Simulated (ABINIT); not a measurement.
The system is SrAs2Ru2.

```
Ru Sr As
1.0
    -2.08740    2.08740    5.70048
     2.08740   -2.08740    5.70048
     2.08740    2.08740   -5.70048
Ru Sr As
2 1 2
Direct
  0.75000 0.25000 0.50000
  0.25000 0.75000 0.50000
  0.00000 0.00000 0.00000
  0.35678 0.35678 0.00000
  0.64322 0.64322 0.00000
```

The cell is a database's computed one.

Base run:

* Program: ABINIT 10.8.3 (patched build)
* Functional: PBEsol
* Potentials or basis: JTH PAW PBE v2.0
* Cutoff: 408 eV
* k mesh: 7 × 7 × 7
* Occupations: fermi-dirac, width 0.05 eV
* Spin: no spin polarisation

Its results: band gap on the k mesh none (metal or under the smearing width); pressure -2.5 GPa; largest force 0.088 eV/Å.

Q: After a change of settings the same cell gave: band gap on the k mesh none (metal or under the smearing width); pressure -5.7 GPa; largest force 0.170 eV/Å. Which change was it?
A. functional from PBEsol to PBE
B. k mesh from 7 × 7 × 7 to 5 × 5 × 5
C. functional from PBEsol to PBE; k mesh from 7 × 7 × 7 to 4 × 4 × 4
D. functional from PBEsol to LDA; potentials or basis from JTH PAW PBE v2.0 to JTH PAW LDA v2.0

A: D.

Caveats: the PAW data sets were made with another functional, which shifts forces and pressure a little (some runs).

Wall times with 5 atoms in the input: PBE single point (3 runs), 97 s to 5.2 min each; PBEsol single point (3 runs), 1.9 to 5.5 min each; LDA single point, 5.2 min. They ran on one thread of Arm Neoverse V1. Launch command: `abinit run.abi > log 2>&1`. The times give a sense of scale, and aren't a controlled comparison. The hosts were shared, so the times are rough.
